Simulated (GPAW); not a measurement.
# HoN in GPAW: convergence with convergence criteria

Input of the first run (convergence criteria density=0.001 energy=0.01 eigenstates=0.0001); the others differ in this setting and in those tied to it:

The input run.py:

```python
from ase.dft.bandgap import bandgap
from ase.io import read, write
from ase.units import GPa
from gpaw import GPAW, PW

atoms = read('POSCAR')
atoms.set_initial_magnetic_moments([4.0, 0.0])

calc = GPAW(mode=PW(800),
            xc='LDA',
            kpts={'size': (7, 7, 7), 'gamma': True},
            occupations={'name': 'fermi-dirac', 'width': 0.05},
            nbands=27,
            convergence={'density': 0.001, 'energy': 0.01, 'eigenstates': 0.0001},
            maxiter=100,
            txt='gpaw.txt')
atoms.calc = calc
energy = atoms.get_potential_energy()
forces = atoms.get_forces()
stress = atoms.get_stress()
calc.write('gs.gpw')
write('result.traj', atoms)
print(f'Energy: {energy:.6f} eV')
print('Forces (eV/A):')
print(forces.round(4))
print('Stress (GPa):', (stress / GPa).round(3))
print('Moments:', calc.get_magnetic_moments().round(3))
print('Fermi level:', round(calc.get_fermi_level(), 4), 'eV')
print(f'Gap: {bandgap(calc)[0]:.4f} eV, direct: {bandgap(calc, direct=True)[0]:.4f} eV')
```

Contents of POSCAR:

```
HoN
1.0
    0.0000000000      2.4350000000      2.4350000000
    2.4350000000      0.0000000000      2.4350000000
    2.4350000000      2.4350000000      0.0000000000
Ho N
1 1
Direct
    0.0000000000      0.0000000000      0.0000000000
    0.5000000000      0.5000000000      0.5000000000
```

Potentials or basis: the program's PAW data sets (release 1.2.1) made for this functional, pw.

Run with:

```bash
$ OMP_NUM_THREADS=1 python run.py
```

Hardware: 1 thread of Arm Neoverse N1, with other jobs on the host.

```csv
convergence criteria,"energy less the tightest run, at zero smearing (meV/atom)",pressure (GPa),SCF cycles,CPU time (s),peak memory (GiB)
density=0.001 energy=0.01 eigenstates=0.0001,0.02,-11.02,10,66,0.21
default,-0.01,-10.90,13,86,0.21
density=1e-05 energy=1e-05,0.00,-10.89,15,91,0.21
density=1e-05 forces=0.0001,0.00,-10.89,16,94,0.21
density=1e-06 energy=1e-06 eigenstates=1e-10,0.00,-10.89,17,110,0.21
```

Against the tightest run, the energy stays within 1 meV/atom from density=0.001 energy=0.01 eigenstates=0.0001 on; the pressure stays within 0.1 GPa from default on. The tightest run that finished is the yardstick and may itself not be fully converged.

Caveat, for the tightest run too: one-centre terms of the f shell are cut off; the magnetic or orbital state may not be the lowest; spin-orbit coupling is left out, which moves the levels of the heavy elements; without U or exact exchange the f levels are misplaced, which can close gaps and shift moments and volumes. The state reached can hang on the start; a lower one may exist.
